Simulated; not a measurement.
## Ionic part of the dielectric constant of CsH at 14 GPa, mode by mode

Level of theory: DFT PBEsol, scalar-relativistic, plane waves, PAW. Plane waves to 420 eV; Γ-centred k mesh 8×8×8; fixed occupations. No spin polarisation. Phonons by linear response, acoustic sum rule imposed.

The structure is cubic, space group Pm-3m (No. 221). Conventional cell: a = 3.281 Å, b = 3.281 Å, c = 3.281 Å, α = 90.00°, β = 90.00°, γ = 90.00°. Around Cs (site symmetry m-3m) lie 8 H at 2.84 Å. Around H (site symmetry m-3m) lie 8 Cs at 2.84 Å.

Spin–orbit coupling is left out, which matters for heavy elements. Other phases may be more stable at this pressure. The run warned that the force constants aren't converged on this k mesh, so the frequencies and all that is formed from them are rough.

The primitive cell has V = 35.34 Å³ and ε∞,yy = 5.248. Each polar mode adds Δε = (4.92064×10⁷/V)·S/ν² along y, with S its oscillator strength in e²/amu, ν in cm⁻¹ and V in Å³.

Question: From these modes, find each Δε and ε0,yy.
```
ν (cm⁻¹) S_yy (e²/amu)
   707.8          1.411
```

Answer:
```csv
ν (cm⁻¹),Δε
707.8,3.92
```

The sum is 3.923, so ε0,yy = 9.17; the run's tensor has 9.17.

Question: Where do the longitudinal modes lie for a wave vector along y?

Answer: At 936 cm⁻¹. The Lyddane–Sachs–Teller product Π(ν_LO/ν_TO)² = 1.75 matches ε0/ε∞ = 1.75.

This CsCl-type form isn't the usual stable structure of the compound at low pressure.

Cost: the PBEsol phonon run behind this took 17 s on one thread (processor not recorded). The program was a development build.
